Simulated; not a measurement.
Input for the program (plane-wave DFT, PAW):

```yaml
crystal:
  lattice:
    - [4.1732716861, 0.0, 0.0]
    - [0.0, 4.1732716861, 0.0]
    - [0.0, 0.0, 4.1732716861]
  atoms:
    - { symbol: Sr, position: [0.0, 0.0, 0.0] }
    - { symbol: Te, position: [0.5, 0.5, 0.5] }
basis:
  ecutwfc: 420
kpoints:
  mp_grid: { grid: [10, 10, 10] }
hamiltonian:
  xc: pbe
scf:
  occupations: { method: gaussian, width: 0.05 }
output:
  forces: true
  stress: true
  eigenvalues: true
```

Launched with
```bash
dft run input.yaml --threads 1 --pin off --max-ram 1331MiB --backend cpu --events-out ev --progress --plain --runs-dir out
```

All numbers below come from DFT PBE, scalar-relativistic, plane waves, PAW.

Part of what the program printed, abridged:

```
Pseudopotentials: kind: paw
Pseudopotential: Sr, paw, valence charge 10, recommended cutoff 420 eV (normal)
Pseudopotential: Te, paw, valence charge 16, recommended cutoff 420 eV (normal)
Functional definition: PBE
Crystal: 2 atoms, lattice volume = 72.683 Å³
Basis set: ecut = 420 eV, 1365 PW (Γ), exchange–correlation on 60×60×60 points (8 copies of the dense FFT grid, shifted against one another)
Bands: 17, of which v1, the nominal top of the filled ones, is band 13 counted from 1 (12 counted from 0)
Symmetry: 48 space group operations
Space group: Pm-3m (ITA 221), of the structure as read, at distance tolerance 4.2e-5 Å
k-points: 56 of 1000
Initial density: superposition of atomic densities (neutral atoms: chi_scale 0, normalization atom), corrected by the library's trained network
Initial wavefunctions: pseudopotential atomic-orbital guess
Functional: x = pbe(κ = 0.804, μ = 0.21951497), c = pbe(β = 0.06672455)
SCF iter   1: F=—  HF=-10527.165706 eV  |F-HF|=—  |Δ(HF+E_count)|=         —  Δρ=1.16e-3  dr2=5.87e-4  ethr=1.77e-3  ⟨swp⟩=9.4  Hψ=6276  notcnv=0
SCF iter   2: F=—  HF=-10527.167849 eV  |F-HF|=—  |Δ(HF+E_count)|=   2.14e-3  Δρ=7.17e-4  dr2=3.04e-4  ethr=2.26e-6  ⟨swp⟩=3.7  Hψ=2575  notcnv=0
SCF iter   3: F=—  HF=-10527.168688 eV  |F-HF|=—  |Δ(HF+E_count)|=   8.39e-4  Δρ=1.71e-4  dr2=3.31e-5  ethr=1.17e-6  ⟨swp⟩=3.0  Hψ=1624  notcnv=0
SCF iter   4: F=—  HF=-10527.168673 eV  |F-HF|=—  |Δ(HF+E_count)|=   1.53e-5  Δρ=8.00e-5  dr2=6.08e-6  ethr=1.27e-7  ⟨swp⟩=2.0  Hψ=1620  notcnv=0
SCF iter   5: F=—  HF=-10527.168673 eV  |F-HF|=—  |Δ(HF+E_count)|=   4.22e-7  Δρ=1.91e-5  dr2=2.37e-7  ethr=2.34e-8  ⟨swp⟩=2.2  Hψ=1256  notcnv=0
SCF iter   6: F=-10527.168674 eV  HF=-10527.168674 eV  |F-HF|=5.18e-9  |Δ(HF+E_count)|=   2.11e-7  Δρ=2.70e-6  dr2=6.59e-9  ethr=3.85e-10  ⟨swp⟩=8.0  Hψ=5134  notcnv=0
SCF 1 converged in 6 iterations: F = -10527.168674 eV  dr2 = 6.59e-9
SCF converged after 6 iterations
Free energy (F): -10527.168674 eV
Harris-Foulkes:  -10527.168674 eV  (|F-HF|=5.18e-9)
Internal energy: -10527.168674 eV  (E = F + TS)
E sigma→0 (E₀):  -10527.168674 eV
Fermi energy:    8.213696 eV
--- Per-component energies (eV) ---
  E_band       = -365.140942
  E_kinetic    = 423.987655
  E_local      = -2011.810553  (includes V_loc(G=0)·N_el)
  E_nonlocal   = -108.373937
  E_hartree    = 1009.358160
  E_xc         = -297.495827
  E_vxc        = -266.067341  (∫ρ·V_xc dr)
  E_paw        = -7357.498943  (= ΣΔE_a)
  E_vpaw       = -421.596051  (= ΣTr[D̂ρ^β])
  E_aug_tail   = -0.000193  (compensation charges beyond the density's cutoff)
  E_ewald      = -2185.335038
  E_smearing   =  0.000000  (= −TS)
--- Forces (eV/Å), atoms counted from 1 ---
  atom   1  Sr     0.00000000     0.00000000     0.00000000
  atom   2  Te     0.00000000     0.00000000     0.00000000
--- Stress (GPa, compression-positive) ---
       -1.992723       0.000000       0.000000
        0.000000      -1.992723       0.000000
        0.000000       0.000000      -1.992723
  P = ⅓ Tr σ = -1.9927 GPa (-19.927 kbar)
--- Band table (eV; the first three rows and the last of 56) ---
  k-point 0: bands = ["-28.1463", "-27.9102", "-27.9102", "-27.9102", "-27.9077", "-27.9077", "-10.0697", "-10.0697", "-10.0697", "-2.8505", "7.2539", "7.2539", "7.2539", "9.0278", "9.0278", "9.3361", "12.4825"]
  k-point 1: bands = ["-28.1456", "-27.9102", "-27.9102", "-27.9102", "-27.9077", "-27.9075", "-10.0846", "-10.0682", "-10.0682", "-2.8026", "6.6163", "7.2391", "7.2391", "9.0871", "9.2830", "9.9305", "12.5064"]
  k-point 2: bands = ["-28.1440", "-27.9104", "-27.9104", "-27.9102", "-27.9077", "-27.9070", "-10.1235", "-10.0645", "-10.0645", "-2.6719", "5.6146", "7.1990", "7.1990", "9.2568", "9.7587", "11.0437", "12.5826"]
  k-point 55: bands = ["-28.1273", "-27.9112", "-27.9112", "-27.9112", "-27.9043", "-27.9043", "-10.1667", "-10.1667", "-10.1667", "-1.6832", "4.9591", "4.9591", "4.9591", "11.1975", "11.1975", "11.1975", "13.9271"]
```

Self-consistency was reached.

Time and hardware: the PBE single point behind this (2 atoms in its input) took 3.9 s (wall time) on one thread (processor not recorded). The program was a development build.
